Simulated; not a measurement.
A (100) slab of HfS₂ (P-3m1 (No. 164)), 12 planes, outer planes S (top) and S (bottom), with 12 atoms (Hf4S8) in a surface cell of A = 25.039 Å², as cut from the bulk:

```
CELL_PARAMETERS angstrom
3.65141 0.00000 0.00000
0.00000 6.85734 0.00000
0.00000 0.00000 26.59479
ATOMIC_POSITIONS crystal
S 0.00000 0.21099 0.28201
Hf 0.50000 0.00000 0.32164
S 0.00000 0.78901 0.36128
S 0.50000 0.21099 0.40091
Hf 0.00000 0.00000 0.44055
S 0.50000 0.78901 0.48018
S 0.00000 0.21099 0.51982
Hf 0.50000 0.00000 0.55945
S 0.00000 0.78901 0.59909
S 0.50000 0.21099 0.63872
Hf 0.00000 0.00000 0.67836
S 0.50000 0.78901 0.71799
```

These are results of DFT PBE, scalar-relativistic, plane waves, PAW, not measurements. Settings: cutoff 420 eV, Γ-centred mesh 7×4×1 on the computed 12-atom cell, Gaussian smearing of 0.05 eV; no spin polarisation.

Against the same 12 atoms in the bulk, the slab as cut lies 2.426 eV higher and the relaxed slab 1.546 eV higher.

Problem. Work out the surface energy before and after relaxation.

Solution. The slab has two faces, so γ = (E_slab − N·E_bulk)/(2A), the mean of both. As cut: 2.426/(2 × 25.039) = 0.0484 eV/Å², and 1 eV/Å² = 16.02 J/m², so γ = 0.78 J/m². Relaxed: 1.546/(2 × 25.039) = 0.0309 eV/Å² = 0.49 J/m². Relaxation recovers 36 % of the cost of cutting.

Problem. What is the ideal work of this cut, per area?

Solution. Griffith's ideal work is 2γ: 1.55 J/m² if the new faces stay rigid, 0.99 J/m² if they relax. Other cuts parallel to this plane can cost less. One thickness was run, 12 planes, so γ can still shift with it.

This cut runs across the covalent S–Hf–S layers rather than along the van der Waals gap, so its cost comes mainly from broken Hf–S bonds. Each outermost Hf loses one of its six S neighbours, and each outermost S one of its three Hf neighbours. The cut keeps the stoichiometry and can leave Hf(IV) and sulfide formally intact, which helps to explain the modest surface energy. The recovery of 36 % on relaxation probably reflects shorter, stronger remaining bonds at these undercoordinated atoms.

The stacking period of 6.85734 Å is clearly longer than that known for HfS₂, most likely because PBE lacks the long-range dispersion that holds the layers together. Since this period is one side of the surface cell, the expansion spreads the bond-breaking cost over too large an area and so tends to lower γ; the energy per length of layer edge should be less affected. The values describe the creation of layer edges and say nothing about the cost of basal cleavage, the familiar easy mode in such crystals.

Wall-clock times, where recorded: PBE cell relaxation (3 atoms), 12 s on one thread of Intel Xeon at 2.8 GHz (Skylake/Cascade Lake); PBE single point (2 runs, 3 to 12 atoms), 14 to 84 s each on one thread of Intel Xeon Platinum 8488C (Sapphire Rapids); PBE relaxation (12 atoms), 10 min on one thread of Intel Xeon Platinum 8488C (Sapphire Rapids). Launch command of the longest: `dft run input.yaml --threads 1 --pin off --max-ram 2560MiB --backend cpu --events-out ev --progress --plain --runs-dir out`. Each time covers all that its run computed. The hosts were shared with other jobs. The program was a development build.
